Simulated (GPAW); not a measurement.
# HgTe (Coloradoite) (F-43m) in GPAW: a series of runs, part 2 of 2

GPAW 26.7.0. The steps go on from the part before.

### 3 Equation of state, LDA

The input, run.py:

```python
from ase.eos import EquationOfState
from ase.io import Trajectory, read
from ase.units import GPa
from gpaw import GPAW, PW, setup_paths

setup_paths.insert(0, '.')

atoms = read('HgTe.xyz')

traj = Trajectory('eos.traj', 'w')
volumes, energies = [], []
for x in [0.94, 0.96, 0.98, 1.0, 1.02, 1.04, 1.06]:
    a = atoms.copy()
    a.set_cell(atoms.cell * x**(1 / 3), scale_atoms=True)
    calc = GPAW(mode=PW(600),
                xc='LDA',
                kpts={'size': (6, 6, 6), 'gamma': True},
                occupations={'name': 'fermi-dirac', 'width': 0.05},
                setups={'Hg': 'jth', 'Te': 'jth'},
                nbands=-9,
                convergence={'density': 1e-05, 'energy': 1e-05},
                maxiter=150,
                txt=f'eos-{x:.2f}.txt')
    a.calc = calc
    energies.append(a.get_potential_energy(force_consistent=True))
    volumes.append(a.get_volume())
    p = -a.get_stress()[:3].mean() / GPa
    calc.write(f'eos-{x:.2f}.gpw')
    traj.write(a)
    print(f'{x:.2f} {volumes[-1]:10.4f} A^3 {energies[-1]:14.6f} eV {p:9.3f} GPa', flush=True)

v0, e0, B = EquationOfState(volumes, energies, eos='birchmurnaghan').fit()
print(f'V0 = {v0:.4f} A^3, E0 = {e0:.6f} eV, B0 = {B / GPa:.2f} GPa')
```

The input, HgTe.xyz:

```xyz
2
Lattice="0.0000000000 3.2145000000 3.2145000000 3.2145000000 0.0000000000 3.2145000000 3.2145000000 3.2145000000 0.0000000000" Properties=species:S:1:pos:R:3 pbc="T T T"
Hg     0.0000000000      0.0000000000      0.0000000000
Te     4.8217500000      4.8217500000      4.8217500000
```

Potentials or basis: JTH PAW 2.0, LDA, pw.

The run is started by

```
OMP_NUM_THREADS=1 python run.py
```

Output:

```text
__  _  _
 | _ |_)|_||  |
 |__||  | ||/\| - 26.7.0

Input parameters:
  mode=PW(ecut=600.0),
  convergence={'density': 1e-05, 'energy': 1e-05},
  kpts=MonkhorstPack(size=(6, 6, 6), gamma=True),
  maxiter=150,
  nbands=-9,
  occupations=Occupations(name='fermi-dirac', width=0.05),
  setups={'Hg': 'jth', 'Te': 'jth'},
  xc=XC(name='LDA')

Diagonalizing LCAO Hamiltonian
Converting LCAO to pw mode

                     Te

       Hg

Atoms  # Å, Bohr magnetons
|   | symbol |        x |        y |        z |    initial magnetic moments |
|---|--------|----------|----------|----------|-----------------------------|
| 0 |     Hg | 0.000000 | 0.000000 | 0.000000 | ( 0.0000,  0.0000,  0.0000) |
| 1 |     Te | 4.723319 | 4.723319 | 4.723319 | ( 0.0000,  0.0000,  0.0000) |

Unit cell  # Å
[... 169 lines left out ...]
|iter:   2| |   -4.705732 | -0.87 | -1.35 |
|iter:   3| |   -4.690373 | -0.98 | -1.37 |
|iter:   4| |   -4.587698 | -1.60 | -1.56 |
|iter:   5| |   -4.586702 | -2.34 | -2.06 |
|iter:   6| |   -4.586738 | -3.33 | -2.64 |
|iter:   7| |   -4.586788c| -4.22 | -3.06 |
|iter:   8| |   -4.586806c| -4.55 | -3.51 |
|iter:   9| |   -4.586809c| -5.31 | -3.92 |
|iter:  10| |   -4.586809c| -6.30 | -4.53 |
|iter:  11| |   -4.586809c| -6.82 | -4.93 |
|iter:  12| |   -4.586809c| -7.31 | -5.55c|
|iter:  13| |   -4.586810c| -7.64c| -5.64c|

Converged in 13 steps
Energy contributions relative to reference atoms: (reference = -718403.032828)

Energy contributions:
  Kinetic:           8.292864
  Coulomb:          -5.265711
  Zero:              0.314698
  External:          0.000000
  Xc:               -7.928205
  Entropy:          -0.000914
  Spinorbit:         0.000000
  ----------------------------
  Free energy:      -4.587266
  Extrapolated:     -4.586810

dipole moment: (-21.432166, -21.432166, -21.432166)  # |e|*Ang

Fermi level: 4.151
Eigenvalues  # (at kpt = [0.000, 0.000, 0.000])
| band index |      eig [eV] | occ [0-2] |
|------------|---------------|-----------|
|          0 |        -8.572 |     2.000 |
|        ... |               |           |
|          2 |        -3.712 |     2.000 |
|          3 |        -3.712 |     2.000 |
|          4 |        -3.082 |     2.000 |
|          5 |        -3.082 |     2.000 |
|          6 |         3.394 |     2.000 |
|          7 |         4.116 |     1.338 |
[... 8 lines left out ...]
|         16 |        14.204 |     0.000 |
|         17 |        14.204 |     0.000 |

No gap
No difference between direct/indirect transitions

Stress tensor  # eV/Ang^3
|         x |         y |         z |
|-----------|-----------|-----------|
| -0.025703 | -0.000000 |  0.000000 |
| -0.000000 | -0.025703 |  0.000000 |
|  0.000000 |  0.000000 | -0.025703 |

# Writing to eos-0.94.gpw (mode='')
```

stdout:

```text
0.94    62.4451 A^3      -4.587266 eV     4.118 GPa
0.96    63.7737 A^3      -4.616002 eV     2.754 GPa
0.98    65.1023 A^3      -4.633583 eV     1.538 GPa
1.00    66.4309 A^3      -4.642097 eV     0.470 GPa
1.02    67.7595 A^3      -4.641994 eV    -0.479 GPa
1.04    69.0882 A^3      -4.634742 eV    -1.313 GPa
1.06    70.4168 A^3      -4.620558 eV    -2.056 GPa
V0 = 67.0861 A^3, E0 = -4.643055 eV, B0 = 48.03 GPa
```

What came out:

```yaml
Equilibrium_volume: 33.54 Å³/atom
Bulk_modulus: 48 GPa
Pressure_derivative_of_the_bulk_modulus: "5.1 (rough: it moves with the points fitted)"
```

Energy against volume, from the lowest point:
```
volume (Å³/atom)  energy (meV/atom)
          31.223              27.42
          31.887              13.05
          32.551               4.26
          33.215               0.00
          33.880               0.05
          34.544               3.68
          35.208              10.77
```

Caveat: the program truncates these outside data sets. Spin-orbit coupling is left out, which matters for the levels of Hg, Te.

### 4 Equation of state, RPBE+D3(BJ)

The input, run.py:

```python
from ase.calculators.mixing import SumCalculator
from ase.eos import EquationOfState
from ase.io import Trajectory
from ase.spacegroup import crystal
from ase.units import GPa
from dftd3.ase import DFTD3
from gpaw import GPAW, PW

# Hg 4a
# Te 4c
atoms = crystal(['Hg', 'Te'],
                basis=[[0.0, 0.0, 0.0],
                       [0.25, 0.25, 0.25]],
                spacegroup=216, setting=1,  # F-43m
                cellpar=[6.429, 6.429, 6.429, 90.0, 90.0, 90.0],
                primitive_cell=True)

traj = Trajectory('eos.traj', 'w')
volumes, energies = [], []
for x in [0.94, 0.96, 0.98, 1.0, 1.02, 1.04, 1.06]:
    a = atoms.copy()
    a.set_cell(atoms.cell * x**(1 / 3), scale_atoms=True)
    calc = GPAW(mode=PW(600),
                xc='RPBE',
                kpts={'size': (6, 6, 6), 'gamma': True},
                occupations={'name': 'fermi-dirac', 'width': 0.05},
                nbands=18,
                convergence={'density': 1e-05, 'energy': 1e-05},
                maxiter=150,
                txt=f'eos-{x:.2f}.txt')
    a.calc = SumCalculator([calc, DFTD3(method='rpbe', damping='d3bj')])
    energies.append(a.get_potential_energy())
    volumes.append(a.get_volume())
    p = -a.get_stress()[:3].mean() / GPa
    calc.write(f'eos-{x:.2f}.gpw')
    traj.write(a)
    print(f'{x:.2f} {volumes[-1]:10.4f} A^3 {energies[-1]:14.6f} eV {p:9.3f} GPa', flush=True)

v0, e0, B = EquationOfState(volumes, energies, eos='birchmurnaghan').fit()
print(f'V0 = {v0:.4f} A^3, E0 = {e0:.6f} eV, B0 = {B / GPa:.2f} GPa')
```

Potentials or basis: the program's PAW data sets (release 1.2.1) made for this functional, pw.

The run is started by

```
OMP_NUM_THREADS=1 python run.py
```

Output:

```text
__  _  _
 | _ |_)|_||  |
 |__||  | ||/\| - 26.7.0

Input parameters:
  mode=PW(ecut=600.0),
  convergence={'density': 1e-05, 'energy': 1e-05},
  kpts=MonkhorstPack(size=(6, 6, 6), gamma=True),
  maxiter=150,
  nbands=18,
  occupations=Occupations(name='fermi-dirac', width=0.05),
  xc=XC(name='RPBE')

Diagonalizing LCAO Hamiltonian
Converting LCAO to pw mode

            Te

       Hg

Atoms  # Å, Bohr magnetons
|   | symbol |        x |        y |        z |    initial magnetic moments |
|---|--------|----------|----------|----------|-----------------------------|
| 0 |     Hg | 0.000000 | 0.000000 | 0.000000 | ( 0.0000,  0.0000,  0.0000) |
| 1 |     Te | 1.574440 | 1.574440 | 1.574440 | ( 0.0000,  0.0000,  0.0000) |

Unit cell  # Å
| periodic |        x |        y |        z |  lengths |    angles |
|----------|----------|----------|----------|----------|-----------|
|      yes | 0.000000 | 3.148880 | 3.148880 | 4.453188 | 60.000000 |
|      yes | 3.148880 | 0.000000 | 3.148880 | 4.453188 | 60.000000 |
|      yes | 3.148880 | 3.148880 | 0.000000 | 4.453188 | 60.000000 |

Number of symmetries: 24
Symmetry operations  # r_c * U_cc + t_c -> r_c
|    | kind |            matrix            |
|----|------|------------------------------|
|  0 |  E   |  1, 0, 0,  0, 1, 0,  0, 0, 1 |
|  1 |  σ   |  1, 0, 0,  0, 0, 1,  0, 1, 0 |
|  2 |  σ   |  1, 0,-1,  0, 1,-1,  0, 0,-1 |
|  3 |  C3  |  1, 0,-1,  0, 0,-1,  0, 1,-1 |
|  4 |  C3  |  1,-1, 0,  0,-1, 1,  0,-1, 0 |
|  5 |  σ   |  1,-1, 0,  0,-1, 0,  0,-1, 1 |
|  6 |  σ   |  0, 1, 0,  1, 0, 0,  0, 0, 1 |
|  7 |  C3  |  0, 1, 0,  0, 0, 1,  1, 0, 0 |
[... 144 lines left out ...]
- Maximum [total energy] change in last 3 cyles: 1e-05 eV / valence electron
- Maximum integral of absolute [eigenst]ate change: 4e-08 eV^2 / valence electron
maximum number of iterations: 150

SCF iterations
|iter     | |      energy | eigst |  dens |
|---------|-|-------------|-------|-------|
|iter:   1| |   -3.560100 | -0.03 |       |
|iter:   2| |   -3.519872 | -2.03 | -1.41 |
|iter:   3| |   -3.413048 | -1.91 | -1.46 |
|iter:   4| |   -3.428790 | -2.60 | -1.87 |
|iter:   5| |   -3.438125 | -2.83 | -2.19 |
|iter:   6| |   -3.438697 | -4.13 | -3.18 |
|iter:   7| |   -3.438815 | -4.65 | -3.65 |
|iter:   8| |   -3.438817c| -6.18 | -4.15 |
|iter:   9| |   -3.438817c| -6.73 | -4.85 |
|iter:  10| |   -3.438817c| -7.33 | -5.26c|
|iter:  11| |   -3.438817c| -7.79c| -5.78c|

Converged in 11 steps
Energy contributions relative to reference atoms: (reference = -717970.637756)

Energy contributions:
  Kinetic:          40.899284
  Coulomb:         -34.130309
  Zero:             -1.993588
  External:          0.000000
  Xc:               -8.213744
  Entropy:          -0.000920
  Spinorbit:         0.000000
  ----------------------------
  Free energy:      -3.439277
  Extrapolated:     -3.438817

dipole moment: (-26.613068, -26.613068, -26.613068)  # |e|*Ang

Fermi level: 5.633
Eigenvalues  # (at kpt = [0.000, 0.000, 0.000])
| band index |      eig [eV] | occ [0-2] |
|------------|---------------|-----------|
|          0 |       -58.252 |     2.000 |
|        ... |               |           |
|          5 |        -2.359 |     2.000 |
|          6 |        -2.359 |     2.000 |
|          7 |        -1.761 |     2.000 |
|          8 |        -1.761 |     2.000 |
|          9 |         5.303 |     1.997 |
|         10 |         5.597 |     1.340 |
|         11 |         5.597 |     1.340 |
|         12 |         5.597 |     1.340 |
|         13 |         9.747 |     0.000 |
|         14 |         9.747 |     0.000 |
|         15 |         9.747 |     0.000 |
|         16 |        12.366 |     0.000 |
|         17 |        15.421 |     0.000 |

No gap
No difference between direct/indirect transitions

Stress tensor  # eV/Ang^3
|         x |         y |         z |
|-----------|-----------|-----------|
| -0.065705 | -0.000000 |  0.000000 |
| -0.000000 | -0.065705 |  0.000000 |
|  0.000000 |  0.000000 | -0.065705 |

# Writing to eos-0.94.gpw (mode='')
```

Results:

* Equilibrium volume: 31.34 Å³/atom (rough: see the caveat)
* Bulk modulus: 58 GPa (rough)

Energy against volume, from the lowest point:
| volume (Å³/atom) | energy (meV/atom) |
| --- | --- |
| 31.223 | 0.00 |
| 31.887 | 1.55 |
| 32.551 | 7.68 |
| 33.215 | 17.85 |
| 33.880 | 31.57 |
| 34.544 | 48.43 |
| 35.208 | 68.07 |

Caveat: the minimum lies near or beyond the end of the volumes run. Spin-orbit coupling is left out, which matters for the levels of Hg, Te.

### 5 Against experiment

Step 3. Against the measured bulk modulus of HgTe, 43 GPa (a printed reference work, monograph), the calculated 48 GPa is off by +11.7 %. The fit is for a static lattice scaled at fixed shape and fixed fractional positions.
